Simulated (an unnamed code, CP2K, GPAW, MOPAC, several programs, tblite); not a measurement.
# Te2Ru from cheap methods to r2SCAN

Te2Ru is computed with 9 methods, up to r2SCAN.

Program: MOPAC, tblite, CP2K, the unnamed code, GPAW (versions at each run). Level of theory: no spin polarisation, static lattice; gaps from single points on the cell relaxed beforehand with r²SCAN. These are calculated values, not measurements.

4 further runs of the same task are left out: 2 that didn't finish, 2 set aside as unsound or not needed.

### 1 The system as given

It takes space group Pnnm (No. 58, orthorhombic). The conventional cell has a = 5.332 Å, b = 6.441 Å, c = 4.040 Å, α = 90.00°, β = 90.00°, γ = 90.00°. Te (site symmetry m) is surrounded by 3 Ru at 2.64 to 2.65 Å and 1 Te at 2.90 Å. Around Ru (site symmetry 2/m) lie 6 Te at 2.64 to 2.65 Å.

Coordinates:

```
CELL_PARAMETERS angstrom
5.33242 0.00000 0.00000
0.00000 6.44054 0.00000
0.00000 0.00000 4.03981
ATOMIC_POSITIONS crystal
Te 0.21961 0.36713 0.00000
Te 0.78039 0.63287 0.00000
Te 0.71961 0.13287 0.50000
Te 0.28039 0.86713 0.50000
Ru 0.00000 0.00000 0.00000
Ru 0.50000 0.50000 0.50000
```

The structure type (database structure) is imposed and need not be the compound's stable one.

**Question.** The methods are PM6, PM7, GFN1-xTB (tblite), PBE/DZVP, PBE/SZV, coarse PBE, GLLB-SC, PBE, r2SCAN. What gap does r2SCAN give on this cell, and which other methods (full PBE left aside) come nearest to r2SCAN and farthest in gap, volume and bulk modulus?

```
                                               quantity                                             value
                                                 r2SCAN            gap 0.52 eV, 23.12 Å³/atom, B₀ 116 GPa
         gap: nearest and farthest of the other methods  PBE/SZV (+0.08 eV), GFN1-xTB (tblite) (+0.35 eV)
      volume: nearest and farthest of the other methods     PBE/DZVP (+3.9 %), GFN1-xTB (tblite) (-4.7 %)
bulk modulus: nearest and farthest of the other methods        GFN1-xTB (tblite) (+4 %), PBE/DZVP (-10 %)
```

**Reading.** For the gap, of the 5 methods compared (full PBE left aside), PBE/SZV comes nearest to r2SCAN and GFN1-xTB (tblite) is farthest. Among the 2 methods compared for the volume (full PBE left aside), PBE/DZVP is nearest to r2SCAN and GFN1-xTB (tblite) farthest. For the bulk modulus, of the 2 methods compared (full PBE left aside), GFN1-xTB (tblite) comes nearest to r2SCAN and PBE/DZVP is farthest. A minimal basis or a coarse cutoff and mesh shifts results by its own error, so closeness to r2SCAN can be chance. Cluster runs see only the k-points that fold onto the zone centre, so their gaps can miss the band edges. GLLB-SC is compared with its derivative discontinuity added. PM7, PM6 ended in an unphysical state and are left out of the comparison. No volume is given for PBE/SZV, coarse PBE, which can hide a larger miss. CPU times: 2.5 s (coarse PBE); r2SCAN itself, 46 s. r2SCAN is a yardstick, not the truth: it usually gives gaps below the measured ones. Spin-orbit coupling is left out throughout.

Hardware used for the timed runs behind this: 1 to 2 threads of Arm Neoverse V2. The hosts were shared, and the unnamed code was a development build.
